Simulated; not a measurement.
# HgTe (P3_121): settings compared

The runs below take HgTe through band structure, with LDA, PBE, PBEsol, r2SCAN.

All numbers are computed with an electronic-structure code; they aren't measurements. Logs are shortened: lines on timing, memory, paths and dates and some standing lists are left out, and cuts for length are marked.

## Step 1: The structure

It takes space group P3_121 (No. 152, trigonal). Conventional cell: a = 4.655 Å, b = 4.655 Å, c = 10.423 Å, α = 90.00°, β = 90.00°, γ = 120.00°. Hg (site symmetry 2) is surrounded by 2 Te at 2.72 Å. Te (site symmetry 2) has 2 Hg at 2.72 Å as nearest neighbours.

Measurements of this composition are mostly on another form, of space group No. 216.

## Step 2: Band structure, LDA

Input file input.yaml:

```yaml
crystal:
  lattice:
    - [4.6554375016, 0.0, 0.0]
    - [-2.3277187508, 4.0317271421, 0.0]
    - [0.0, 0.0, 10.42318864]
  atoms:
    - { symbol: Hg, position: [0.68385847, 0.0, 0.3333333333] }
    - { symbol: Hg, position: [0.0, 0.68385847, 0.6666666667] }
    - { symbol: Hg, position: [0.31614153, 0.31614153, 0.0] }
    - { symbol: Te, position: [0.51442905, 0.0, 0.8333333333] }
    - { symbol: Te, position: [0.0, 0.51442905, 0.1666666667] }
    - { symbol: Te, position: [0.48557095, 0.48557095, 0.5] }
hamiltonian:
  xc: lda
  pseudopotentials: { kind: paw }
kpoints:
  mp_grid: { grid: [7, 7, 3] }
  band_path:
    path:
      - [[0.0, 0.0, 0.0], [0.5, 0.0, 0.0], [0.3333333333, 0.3333333333, 0.0], [0.0, 0.0, 0.0], [0.0, 0.0, 0.5], [0.5, 0.0, 0.5], [0.3333333333, 0.3333333333, 0.5], [0.0, 0.0, 0.5]]
      - [[0.5, 0.0, 0.5], [0.5, 0.0, 0.0]]
      - [[0.3333333333, 0.3333333333, 0.0], [0.3333333333, 0.3333333333, 0.5]]
    npoints: 14
scf:
  occupations: { method: fermi_dirac, width: 0.05 }
  n_extra_bands: 15
output:
  forces: true
  stress: true
  eigenvalues: true
  fatbands: true
  write_density: true
  write_potential: true
  elf: true
  volumetric_format: npy
```

Potentials or basis: built-in PAW.

Launch:

```bash
> dft run input.yaml --threads 2 --pin off --max-ram 5632MiB --backend cpu --events-out ev --progress --plain --runs-dir out
```

Output:

```text
Warning: RAYON_NUM_THREADS=2 ignored (pool sized by the plan → 2); use --threads N
scf.n_extra_bands = 15 over 54 filled bands (N_el = 108.0): the run solves 69 bands
Engine: dft, x86_64-unknown-linux-gnu
Pseudopotentials: kind: paw
Pseudopotential: Hg, paw, valence charge 20, recommended cutoff 420 eV (normal), Hg.paw
Pseudopotential: Te, paw, valence charge 16, recommended cutoff 420 eV (normal), Te.paw
Functional definition: SPW92
  exchange = slater_x
  correlation = pw_c
Crystal: 6 atoms, lattice volume = 195.638 Å³
Basis set: ecut = 420 eV, 3809 PW (Γ)
Bands: 69, of which v1, the nominal top of the filled ones, is band 54 counted from 1 (53 counted from 0)
Symmetry: 6 space group operations
Space group: P3121 (ITA 152), of the structure as read, at distance tolerance 5.8e-5 Å
k-points: 20 of 147 (time reversal used)
Non-local potential: Hg, projectors of the file, l = 0: 3, l = 1: 2, l = 2: 2, l = 3: 1
Non-local potential: Te, projectors of the file, l = 0: 2, l = 1: 2, l = 2: 2, l = 3: 2
PAW form: soft (Blöchl's): semilocal exchange-correlation on the pseudo side does not see the compensation charge
PAW frozen core: Hg, regenerated for the run's functional, and the local potential with it (the file was generated under x = pbe(κ = 0.804, μ = 0.2195149727645171), c = pbe(β = 0.06672455060314922))
PAW frozen core: Te, regenerated for the run's functional, and the local potential with it (the file was generated under x = pbe(κ = 0.804, μ = 0.2195149727645171), c = pbe(β = 0.06672455060314922))
PAW one-centre angular grid: Hg, 590 points (default); XC on 64 Gauss nodes
PAW one-centre angular grid: Te, 590 points (default); XC on 64 Gauss nodes
Initial density: superposition of atomic densities (neutral atoms: chi_scale 0, normalization atom), corrected by the library's trained network
Initial wavefunctions: pseudopotential atomic-orbital guess
Functional: x = slater, c = lda
SCF iter   1: F=—  HF=-61049.199643 eV  |F-HF|=—  |Δ(HF+E_count)|=         —  Δρ=4.13e-3  dr2=1.59e-2  ethr=1.77e-3  ⟨swp⟩=6.8  Hψ=5839  notcnv=0  defer=83
preconditioner: auto → Resta (q_TF=auto, 2.471 Å⁻¹)  ε∞=4.2  [insulator: Δε(μ)=0.593 eV  Ē_g=10.973 eV  σ=0.050 eV  W_gap=0.99  n_scr=50 (ndim 8)  ℏωp=19.5 eV  f_vac=0.071  D(μ)=0.00/eV (n_scr^D=0)  ε∞_Penn≈4.2]
SCF iter   2: F=—  HF=-61049.195180 eV  |F-HF|=—  |Δ(HF+E_count)|=   4.46e-3  Δρ=2.05e-3  dr2=3.62e-3  ethr=1.48e-5  ⟨swp⟩=3.0  Hψ=2617  notcnv=0  defer=110
SCF iter   3: F=—  HF=-61049.194557 eV  |F-HF|=—  |Δ(HF+E_count)|=   6.23e-4  Δρ=5.01e-4  dr2=3.58e-4  ethr=3.35e-6  ⟨swp⟩=3.0  Hψ=2104  notcnv=0  defer=110
SCF iter   4: F=—  HF=-61049.194550 eV  |F-HF|=—  |Δ(HF+E_count)|=   7.15e-6  Δρ=1.08e-4  dr2=3.49e-5  ethr=3.31e-7  ⟨swp⟩=2.0  Hψ=1975  notcnv=0  defer=110
SCF iter   5: F=—  HF=-61049.194745 eV  |F-HF|=—  |Δ(HF+E_count)|=   1.95e-4  Δρ=3.86e-5  dr2=3.05e-6  ethr=3.23e-8  ⟨swp⟩=2.5  Hψ=1926  notcnv=0  defer=110
SCF iter   6: F=—  HF=-61049.194746 eV  |F-HF|=—  |Δ(HF+E_count)|=   7.61e-7  Δρ=7.82e-6  dr2=1.41e-7  ethr=2.82e-9  ⟨swp⟩=2.5  Hψ=2013  notcnv=0  defer=110
SCF iter   7: F=-61049.194746 eV  HF=-61049.194746 eV  |F-HF|=1.11e-9  |Δ(HF+E_count)|=   2.09e-8  Δρ=2.03e-6  dr2=1.20e-8  ethr=9.26e-11  ⟨swp⟩=16.0  Hψ=10221  notcnv=0
SCF 1 converged in 7 iterations: F = -61049.194746 eV  dr2 = 1.20e-8
NSCF: frozen V_eff on 129 k-points
SCF converged after 7 iterations
Free energy (F): -61049.194746 eV
Harris-Foulkes:  -61049.194746 eV  (|F-HF|=1.11e-9)
Internal energy: -61049.194698 eV  (E = F + TS)
E sigma→0 (E₀):  -61049.194722 eV
Entropy (-TS):   -0.000048 eV (-0.008 meV/atom)
Fermi energy:    9.042927 eV
--- Per-component energies (eV) ---
  E_band       = -2291.557908
  E_kinetic    = 2353.787225
  E_local      = -13471.800373  (includes V_loc(G=0)·N_el)
  E_nonlocal   = -673.172087
  E_hartree    = 6543.800690
  E_xc         = -1025.534198
  E_vxc        = -1096.819506  (∫ρ·V_xc dr)
  E_paw        = -42495.839062  (= ΣΔE_a)
  E_vpaw       = -2491.164524  (= ΣTr[D̂ρ^β])
  E_aug_tail   = 0.001986  (compensation charges beyond the density's cutoff)
  E_ewald      = -12284.203141
  E_core_change = 3.764262  (= ΣΔE_core)
  E_smearing   = -0.000048  (= −TS)
  E_closure    = -0.000000  (closes the sum)
  Σ components = -61049.194746   (vs F -61049.194746, Δ=0.00e0)
--- Forces (eV/Å), atoms counted from 1 ---
  atom   1  Hg    -0.03013093    -0.00000000     0.00000000
  atom   2  Hg     0.01506546    -0.02609415    -0.00000000
  atom   3  Hg     0.01506546     0.02609415     0.00000000
  atom   4  Te    -0.12060296     0.00000000    -0.00000000
  atom   5  Te     0.06030148    -0.10444523     0.00000000
  atom   6  Te     0.06030148     0.10444523    -0.00000000
  max |Σ_I F_I| component: 5.55e-17 eV/Å
--- Stress (GPa, compression-positive) ---
       -3.078767       0.000000      -0.000000
        0.000000      -3.078767       0.000000
       -0.000000       0.000000      -3.514289
  P = ⅓ Tr σ = -3.2239 GPa (-32.239 kbar)
--- Band table (eV; the first three rows and the last of 20) ---
  k-point 0: bands = ["-106.1966", "-106.1966", "-106.1966", "-54.5851", "-54.5851", "-54.5851", "-54.4458", "-54.4458", "-54.4458", "-54.4376", "-54.4376", "-54.4375", "-27.8127", "-27.8127", "-27.8116", "-27.8078", "-27.8076", "-27.8076", "-27.7175", "-27.7175", "-27.7174", "-27.6743", "-27.6742", "-27.6742", "-27.6606", "-27.6606", "-27.6604", "-3.1947", "-2.3591", "-2.3591", "1.4882", "1.4882", "1.7575", "1.7990", "1.7990", "1.9432", "2.0171", "2.0238", "2.0238", "2.2198", "2.2198", "2.2500", "2.2857", "2.2857", "2.3136", "4.1836", "4.1836", "6.8035", "7.0736", "7.5183", "7.5183", "8.5524", "8.5755", "8.5755", "9.3194", "10.8372", "10.8372", "11.7627", "11.7627", "12.5917", "13.2000", "13.2000", "13.9369", "15.2505", "15.5281", "15.5281", "16.2198", "16.2198", "16.5401"]
  k-point 1: bands = ["-106.1966", "-106.1966", "-106.1966", "-54.5852", "-54.5851", "-54.5851", "-54.4458", "-54.4458", "-54.4458", "-54.4376", "-54.4376", "-54.4375", "-27.8130", "-27.8122", "-27.8118", "-27.8078", "-27.8077", "-27.8077", "-27.7175", "-27.7175", "-27.7174", "-27.6743", "-27.6743", "-27.6742", "-27.6607", "-27.6606", "-27.6605", "-3.0872", "-2.7839", "-2.0001", "1.1961", "1.6563", "1.7203", "1.8155", "1.8889", "1.9551", "1.9665", "2.0200", "2.0430", "2.2145", "2.2348", "2.2428", "2.2638", "2.3083", "2.3168", "3.8061", "4.9748", "6.0113", "7.3869", "7.4732", "7.5204", "8.4796", "8.5164", "8.7238", "9.7496", "10.4538", "10.8035", "11.3686", "12.6679", "12.6910", "12.9134", "13.6158", "13.7561", "14.9408", "15.0402", "15.1242", "15.5965", "15.9312", "16.5018"]
  k-point 2: bands = ["-106.1966", "-106.1966", "-106.1966", "-54.5852", "-54.5852", "-54.5851", "-54.4458", "-54.4458", "-54.4458", "-54.4376", "-54.4376", "-54.4375", "-27.8128", "-27.8127", "-27.8114", "-27.8078", "-27.8076", "-27.8076", "-27.7174", "-27.7174", "-27.7174", "-27.6743", "-27.6742", "-27.6742", "-27.6608", "-27.6606", "-27.6603", "-3.1005", "-2.3445", "-2.3192", "1.4650", "1.4765", "1.7814", "1.8300", "1.8767", "1.9528", "2.0213", "2.0335", "2.0393", "2.2032", "2.2233", "2.2561", "2.2952", "2.3084", "2.3181", "4.1794", "4.2760", "5.8518", "6.7566", "7.4031", "7.5992", "7.9219", "8.2863", "8.5811", "9.6830", "10.7820", "11.0197", "11.6305", "12.0851", "12.9376", "13.2438", "13.4033", "13.9936", "15.0112", "15.3323", "15.5297", "15.9684", "16.2496", "16.7885"]
  k-point 19: bands = ["-106.1966", "-106.1966", "-106.1966", "-54.5852", "-54.5851", "-54.5851", "-54.4459", "-54.4459", "-54.4458", "-54.4376", "-54.4376", "-54.4376", "-27.8134", "-27.8121", "-27.8113", "-27.8078", "-27.8076", "-27.8074", "-27.7173", "-27.7172", "-27.7172", "-27.6742", "-27.6741", "-27.6740", "-27.6609", "-27.6606", "-27.6600", "-2.4734", "-2.3663", "-2.1474", "1.2771", "1.7964", "1.9026", "1.9134", "1.9454", "2.0063", "2.0429", "2.0997", "2.1711", "2.2539", "2.2629", "2.3049", "2.3250", "2.3722", "2.5067", "3.9100", "4.0397", "4.3763", "5.6972", "6.1219", "6.5075", "6.7628", "7.1182", "7.9889", "10.0326", "10.4848", "10.9287", "12.4018", "12.6909", "13.2937", "13.8571", "14.2737", "14.6031", "15.2215", "15.8439", "16.7792", "16.8588", "17.1937", "17.7328"]
```

bands.tsv:

```text
[... 151 lines left out ...]
```

Run time: 2 min. Hardware: 2 threads of Intel Xeon at 2.70GHz, shared host; peak memory 1.1 GiB.

What came out:

| Property | Result |
| --- | --- |
| Free energy | -61049.1947 eV |
| Pressure | -3.2 GPa |
| Largest force | 0.121 eV/Å |
| Band gap on the k mesh | 0.60 eV, indirect (least direct gap 0.74 eV) |
| Band gap along the path | 0.57 eV, indirect (least direct gap 0.72 eV) |

Forces in eV/Å, atoms in the order of the input:
```
Hg  -0.030  0.000  0.000
Hg   0.015 -0.026  0.000
Hg   0.015  0.026  0.000
Te  -0.121  0.000  0.000
Te   0.060 -0.104  0.000
Te   0.060  0.104  0.000
```

Stress tensor (GPa, compression positive):
```
-3.08  0.00  0.00
 0.00 -3.08  0.00
 0.00  0.00 -3.51
```

Levels at the corners of the path, in eV from the valence-band top:
```csv
point,band 51,band 52,band 53,band 54,band 55,band 56,band 57,band 58
Γ,-1.23,-0.20,-0.17,-0.17,0.57,2.09,2.09,3.01
M,-2.02,-1.33,-1.05,-0.88,0.66,1.49,1.71,2.52
K,-2.69,-1.37,-0.99,-0.99,0.78,1.51,1.51,4.70
Γ,-1.23,-0.20,-0.17,-0.17,0.57,2.09,2.09,3.01
A,-1.28,-0.26,-0.26,0.00,1.37,1.37,2.02,2.59
L,-2.03,-1.92,-1.06,-0.79,0.95,1.54,2.28,2.57
H,-2.27,-2.27,-2.01,-0.93,1.69,2.11,2.11,3.75
A,-1.28,-0.26,-0.26,0.00,1.37,1.37,2.02,2.59
L,-2.03,-1.92,-1.06,-0.79,0.95,1.54,2.28,2.57
M,-2.02,-1.33,-1.05,-0.88,0.66,1.49,1.71,2.52
K,-2.69,-1.37,-0.99,-0.99,0.78,1.51,1.51,4.70
H,-2.27,-2.27,-2.01,-0.93,1.69,2.11,2.11,3.75
```

Caveat: spin-orbit coupling is left out, which moves the levels of the heavy elements; the PAW data sets come from PBE, with cores solved anew for the run's functional, which leaves a small shift of forces and pressure. LDA gaps usually lie below the measured ones, often by a third to a half.

## Step 3: Band structure, PBE

input.yaml: that of step 2 with these lines changed.

```diff
@@ -13,3 +13,3 @@
 hamiltonian:
-  xc: lda
+  xc: pbe
   pseudopotentials: { kind: paw }
@@ -30,3 +30,3 @@
   eigenvalues: true
-  fatbands: true
+  fatbands: false
   write_density: true
```

Potentials or basis: built-in PAW.

Launch:

```bash
> dft run input.yaml --threads 2 --pin off --max-ram 5632MiB --backend cpu --events-out ev --progress --plain --runs-dir out
```

Output:

```text
Warning: RAYON_NUM_THREADS=2 ignored (pool sized by the plan → 2); use --threads N
scf.n_extra_bands = 15 over 54 filled bands (N_el = 108.0): the run solves 69 bands
Engine: dft, x86_64-unknown-linux-gnu
Pseudopotentials: kind: paw
Pseudopotential: Hg, paw, valence charge 20, recommended cutoff 420 eV (normal), Hg.paw
Pseudopotential: Te, paw, valence charge 16, recommended cutoff 420 eV (normal), Te.paw
Functional definition: PBE
  parameter kappa = 0.804
  parameter beta = 0.06672455060314922
  exchange = pbe_x(kappa = kappa, mu = beta*pi^2/3)
  correlation = pbe_c(beta = beta)
Crystal: 6 atoms, lattice volume = 195.638 Å³
Basis set: ecut = 420 eV, 3809 PW (Γ), exchange–correlation on 64×64×144 points (8 copies of the dense FFT grid, shifted against one another)
Bands: 69, of which v1, the nominal top of the filled ones, is band 54 counted from 1 (53 counted from 0)
Symmetry: 6 space group operations
Space group: P3121 (ITA 152), of the structure as read, at distance tolerance 5.8e-5 Å
k-points: 20 of 147 (time reversal used)
Non-local potential: Hg, projectors of the file, l = 0: 3, l = 1: 2, l = 2: 2, l = 3: 1
Non-local potential: Te, projectors of the file, l = 0: 2, l = 1: 2, l = 2: 2, l = 3: 2
PAW form: soft (Blöchl's): semilocal exchange-correlation on the pseudo side does not see the compensation charge
[... 33 lines left out ...]
  E_ewald      = -12284.203141
  E_smearing   = -0.000024  (= −TS)
  E_closure    = 0.000000  (closes the sum)
  Σ components = -62380.889445   (vs F -62380.889445, Δ=0.00e0)
--- Forces (eV/Å), atoms counted from 1 ---
  atom   1  Hg    -0.02599616    -0.00000000     0.00000000
  atom   2  Hg     0.01299808    -0.02251333    -0.00000000
  atom   3  Hg     0.01299808     0.02251333     0.00000000
  atom   4  Te     0.14568397     0.00000000     0.00000000
  atom   5  Te    -0.07284198     0.12616602    -0.00000000
  atom   6  Te    -0.07284198    -0.12616602    -0.00000000
  max |Σ_I F_I| component: 6.94e-17 eV/Å
--- Stress (GPa, compression-positive) ---
        1.090651       0.000000      -0.000000
        0.000000       1.090651       0.000000
       -0.000000      -0.000000       0.967898
  P = ⅓ Tr σ = 1.0497 GPa (10.497 kbar)
--- Band table (eV; the first three rows and the last of 20) ---
  k-point 0: bands = ["-105.6880", "-105.6880", "-105.6880", "-54.2303", "-54.2303", "-54.2302", "-54.0961", "-54.0961", "-54.0961", "-54.0874", "-54.0874", "-54.0873", "-27.5432", "-27.5432", "-27.5421", "-27.5399", "-27.5397", "-27.5397", "-27.4484", "-27.4484", "-27.4484", "-27.4032", "-27.4030", "-27.4030", "-27.3887", "-27.3887", "-27.3885", "-2.7726", "-1.9305", "-1.9305", "1.8243", "1.8243", "2.0894", "2.1185", "2.1185", "2.2557", "2.3337", "2.3380", "2.3380", "2.5228", "2.5228", "2.5533", "2.5852", "2.5852", "2.6112", "4.5914", "4.5914", "7.2621", "7.4271", "7.8626", "7.8626", "8.8845", "8.9073", "8.9073", "9.7299", "11.2842", "11.2842", "12.2048", "12.2048", "13.0148", "13.6311", "13.6311", "14.3861", "15.6400", "15.9399", "15.9399", "16.6601", "16.6601", "16.9605"]
  k-point 1: bands = ["-105.6880", "-105.6880", "-105.6880", "-54.2303", "-54.2302", "-54.2302", "-54.0961", "-54.0961", "-54.0961", "-54.0874", "-54.0874", "-54.0873", "-27.5434", "-27.5428", "-27.5423", "-27.5398", "-27.5397", "-27.5397", "-27.4484", "-27.4484", "-27.4484", "-27.4032", "-27.4031", "-27.4030", "-27.3888", "-27.3886", "-27.3885", "-2.6645", "-2.3593", "-1.5665", "1.5373", "1.9874", "2.0506", "2.1367", "2.2067", "2.2709", "2.2810", "2.3346", "2.3567", "2.5171", "2.5376", "2.5449", "2.5649", "2.6071", "2.6150", "4.1961", "5.4022", "6.4483", "7.7437", "7.8166", "7.8667", "8.8094", "8.8469", "9.0577", "10.1785", "10.8944", "11.2709", "11.7916", "13.0925", "13.1315", "13.3477", "14.0528", "14.2063", "15.3404", "15.4510", "15.5110", "15.9994", "16.3566", "16.9096"]
  k-point 2: bands = ["-105.6880", "-105.6880", "-105.6880", "-54.2303", "-54.2303", "-54.2302", "-54.0961", "-54.0961", "-54.0961", "-54.0874", "-54.0874", "-54.0873", "-27.5433", "-27.5432", "-27.5419", "-27.5399", "-27.5397", "-27.5396", "-27.4484", "-27.4484", "-27.4483", "-27.4032", "-27.4030", "-27.4030", "-27.3888", "-27.3887", "-27.3884", "-2.6783", "-1.9165", "-1.8908", "1.8017", "1.8130", "2.1066", "2.1490", "2.1994", "2.2664", "2.3372", "2.3478", "2.3559", "2.5067", "2.5265", "2.5584", "2.5944", "2.6098", "2.6159", "4.5866", "4.6853", "6.2786", "7.1147", "7.7500", "7.9503", "8.2699", "8.6204", "8.9224", "10.1237", "11.2014", "11.4426", "12.0867", "12.5316", "13.3707", "13.6720", "13.8391", "14.4393", "15.4278", "15.7359", "15.9437", "16.3744", "16.6577", "17.1771"]
  k-point 19: bands = ["-105.6880", "-105.6880", "-105.6880", "-54.2303", "-54.2302", "-54.2302", "-54.0961", "-54.0961", "-54.0961", "-54.0874", "-54.0874", "-54.0874", "-27.5439", "-27.5426", "-27.5418", "-27.5398", "-27.5397", "-27.5394", "-27.4482", "-27.4482", "-27.4481", "-27.4030", "-27.4029", "-27.4029", "-27.3890", "-27.3887", "-27.3881", "-2.0515", "-1.9424", "-1.7176", "1.6148", "2.1266", "2.2207", "2.2309", "2.2626", "2.3235", "2.3577", "2.4125", "2.4829", "2.5597", "2.5679", "2.6087", "2.6261", "2.6770", "2.8343", "4.3080", "4.4445", "4.7830", "6.0639", "6.4887", "6.8682", "7.1217", "7.4740", "8.3470", "10.4602", "10.8961", "11.3401", "12.8451", "13.1280", "13.7282", "14.3034", "14.7096", "15.0455", "15.6577", "16.2560", "17.1842", "17.2847", "17.5982", "18.1520"]
```

bands.tsv:

```text
[... 151 lines left out ...]
```

rho_z.tsv:

```text
# z_ang	rho[e/angstrom^3]
# format = dft-planar-average/11
# lattice	4.655437502	0.000000000	0.000000000
# lattice	-2.327718751	4.031727142	0.000000000
# lattice	0.000000000	0.000000000	10.423188640
# sites	6
# site	80	3.183660367	0.000000000	3.474396213
# site	80	-1.591830184	2.757130755	6.948792427
# site	80	0.735888567	1.274596387	0.000000000
# site	52	2.394892291	0.000000000	8.685990533
# site	52	-1.197446146	2.074037564	1.737198107
# site	52	1.130272605	1.957689579	5.211594320
0.000000	1.002979e0
0.144767	9.459660e-1
0.289533	7.974392e-1
0.434300	6.086827e-1
0.579066	4.325370e-1
0.723833	3.060776e-1
[... 64 lines left out ...]
10.133656	7.974392e-1
10.278422	9.459660e-1
```

Wall time 59 s (2 threads of Intel Xeon at 2.70GHz, shared host); peak memory 1.1 GiB.

What came out:

```
Free energy             : -62380.8894 eV
Pressure                : 1.0 GPa
Largest force           : 0.146 eV/Å
Band gap on the k mesh  : 0.67 eV, indirect (least direct gap 0.82 eV)
Band gap along the path : 0.65 eV, indirect (least direct gap 0.80 eV)
```

Forces in eV/Å, atoms in the order of the input:
```
Hg  -0.026  0.000  0.000
Hg   0.013 -0.023  0.000
Hg   0.013  0.023  0.000
Te   0.146  0.000  0.000
Te  -0.073  0.126  0.000
Te  -0.073 -0.126  0.000
```

Levels at the corners of the path, in eV from the valence-band top:
| point | band 52 | band 53 | band 54 | band 55 | band 56 | band 57 |
| --- | --- | --- | --- | --- | --- | --- |
| Γ | -0.20 | -0.18 | -0.18 | 0.65 | 2.20 | 2.20 |
| M | -1.32 | -1.04 | -0.87 | 0.76 | 1.60 | 1.80 |
| K | -1.36 | -0.97 | -0.97 | 0.89 | 1.60 | 1.60 |
| Γ | -0.20 | -0.18 | -0.18 | 0.65 | 2.20 | 2.20 |
| A | -0.27 | -0.27 | 0.00 | 1.47 | 1.47 | 2.15 |
| L | -1.90 | -1.04 | -0.78 | 1.03 | 1.60 | 2.40 |
| H | -2.24 | -1.99 | -0.90 | 1.76 | 2.19 | 2.19 |
| A | -0.27 | -0.27 | 0.00 | 1.47 | 1.47 | 2.15 |
| L | -1.90 | -1.04 | -0.78 | 1.03 | 1.60 | 2.40 |
| M | -1.32 | -1.04 | -0.87 | 0.76 | 1.60 | 1.80 |
| K | -1.36 | -0.97 | -0.97 | 0.89 | 1.60 | 1.60 |
| H | -2.24 | -1.99 | -0.90 | 1.76 | 2.19 | 2.19 |

Caveat: spin-orbit coupling is left out, which moves the levels of the heavy elements. A hybrid or GW would open this gap; PBE tends to underestimate it.

(Part 1 of 2 ends here.)
